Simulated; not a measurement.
The system is LaP.

```
La P
1.0
     0.00000    3.01250    3.01250
     3.01250    0.00000    3.01250
     3.01250    3.01250    0.00000
La P
1 1
Direct
  0.00000 0.00000 0.00000
  0.50000 0.50000 0.50000
```

```yaml
Program: an electronic-structure code
Task: relaxation of cell and atoms
Functional: revPBE
Dispersion: D3(BJ)
Potentials_or_basis: all-electron LAPW, scalar-relativistic
Basis_error_allowed: 0.001 eV/atom
k_mesh: 8 × 8 × 8
Occupations: fermi-dirac, width 0.05 eV
Spin: no spin polarisation
```

At the start: volume 27.34 Å³/atom.

Task: Where does the relaxation end?

Result: Over 4 steps the energy falls by 5.8 meV/atom and the volume is 26.51 Å³/atom (-3.0 %); space group Fm-3m (No. 225, to 0.05 Å).

The path:
| step | energy change (eV) | largest force (eV/Å) | volume (Å³) |
| --- | --- | --- | --- |
| 1 | 0.0000 | 0.0000 | 54.68 |
| 2 | -0.0117 | 0.0000 | 53.09 |
| 3 | -0.0117 | 0.0000 | 53.03 |
| 4 | -0.0117 | 0.0000 | 53.03 |

Final structure:
```cif
data_structure
_symmetry_space_group_name_H-M 'P 1'
_symmetry_Int_Tables_number 1
_cell_length_a 4.2170
_cell_length_b 4.2170
_cell_length_c 4.2170
_cell_angle_alpha 60.000
_cell_angle_beta 60.000
_cell_angle_gamma 60.000
_cell_volume 53.03
loop_
_atom_site_label
_atom_site_type_symbol
_atom_site_fract_x
_atom_site_fract_y
_atom_site_fract_z
_atom_site_occupancy
La1 La 0.00000 0.00000 0.00000 1
P1 P 0.50000 0.50000 0.50000 1
```

Time and hardware: the revPBE+D3(BJ) cell relaxation behind this (2 atoms in its input) took 10 s (wall time) on 2 threads of Arm Neoverse V1, with a peak memory of 0.28 GiB. The command was `dft run input.yaml --threads 2 --pin off --max-ram 6144MiB --backend cpu --events-out ev --progress --plain --runs-dir out`. The host was shared with other jobs. The program was a development build.
